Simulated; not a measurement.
The system is YbS.

```
Yb S
1.0
     0.00000    2.83850    2.83850
     2.83850    0.00000    2.83850
     2.83850    2.83850    0.00000
Yb S
1 1
Direct
  0.50000 0.50000 0.50000
  0.00000 0.00000 0.00000
```

Base run:

```yaml
Program: an electronic-structure code
Functional: PBE
Potentials_or_basis: built-in PAW
Cutoff: "420 eV (not typed: the program's choice for these potentials)"
k_mesh: 7 × 7 × 7
Occupations: fermi-dirac, width 0.05 eV
Spin: collinear spin, ferromagnetic start
Starting_moments: "[0.5, 0.0] μB"
Fixed_moment: 0.5 μB
```

Its results: pressure -3.3 GPa; site moments Yb +0.32; S +0.02 μB.

Question: The run is repeated on the same cell with these changes: fixed moment from 0.5 μB to 1.5 μB; moments at the start from [0.5, 0.0] to [1.5, 0.0]. What comes out?

Answer: Pressure -5.6 GPa; site moments Yb +0.88; S +0.13 μB.

Caveats: the total moment is fixed, so each spin has its own Fermi level; the thresholds are loose for stress.

Timing: two timed runs behind this (PBE single point; inputs of 2 atoms) took 1.4 s of wall time each, on 2 threads of Intel Xeon Platinum 8488C (Sapphire Rapids). The hosts were shared with other jobs. The program was a development build.
